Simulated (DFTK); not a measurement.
# NiO: single point with PBE

NiO:

```
Ni O
1.0
     0.00000    2.08590    2.08590
     2.08590    0.00000    2.08590
     2.08590    2.08590    0.00000
Ni O
1 1
Direct
  0.00000 0.00000 0.00000
  0.50000 0.50000 0.50000
```

- Program: DFTK 0.8.2
- Task: single point
- Functional: PBE
- Potentials or basis: dojo.nc.sr.pbe.v0_4_1.standard.upf (PBE)
- Cutoff: 1333 eV
- k mesh: 11 × 11 × 11
- Occupations: fermi-dirac, width 0.05 eV
- Spin: no spin polarisation
- Valence electrons: Ni 18, O 6
- SCF tolerance on the density: 1e-06

The pressure is -2.3 GPa and the band gap on the k mesh is none (metal or under the smearing width).

Levels at points of the mesh, in eV from the Fermi level:
```
           k point  band 10  band 11  band 12  band 13  band 14  band 15
(0.00, 0.00, 0.00)    -1.79    -1.79    -1.55    -1.55     1.70    17.89
```

It took 2.5 min on 1 thread of Intel(R) Xeon(R) 6975P-C (Granite Rapids), on a shared host, peak memory 1.7 GiB.

The gap isn't set beside the measured one, since this odd mesh misses points on the zone boundary.

Caveat: the run has no spin polarisation; semilocal functionals often make such compounds metallic where correlation or magnetic order opens a gap, which also shifts bond lengths. Spin polarisation is off, so any magnetic state and its effect on volume and gap are missing.
